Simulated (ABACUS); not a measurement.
HgF2:

```
Hg F
1.0
     0.00000    2.77000    2.77000
     2.77000    0.00000    2.77000
     2.77000    2.77000    0.00000
Hg F
1 2
Direct
  0.00000 0.00000 0.00000
  0.75000 0.75000 0.75000
  0.25000 0.25000 0.25000
```

Base run:

```yaml
Program: ABACUS 3.10.1
Functional: LDA
Potentials_or_basis: PseudoDojo NC SR 0.4.1 LDA standard
Cutoff: 1143 eV
Density_cutoff: 4572 eV
Basis: plane waves
k_mesh: 6 × 6 × 6
Occupations: fermi-dirac, width 0.05 eV
Spin: no spin polarisation
```

Its results: band gap on the k mesh 0.68 eV, direct; pressure -5.3 GPa.

**Question.** The run is repeated on the same cell with these changes: functional from LDA to PBEsol; potentials or basis from PseudoDojo NC SR 0.4.1 LDA standard to SG15 ONCV 1.2 PBE. What comes out?

**Answer.** Band gap on the k mesh 0.70 eV, direct; pressure 0.0 GPa.

Caveats: spin-orbit coupling is left out, which moves the levels of the heavy elements; the potentials were made for another functional, which shifts forces and pressure (some runs).

Timing: of two timed runs behind this (inputs of 3 atoms), the shorter took 6.5 s of wall time and the longer 15 s, on 4 MPI ranks of Intel Xeon 6975P-C (Granite Rapids) or Intel Xeon Platinum 8259CL (Skylake/Cascade Lake). The hosts were shared with other jobs.
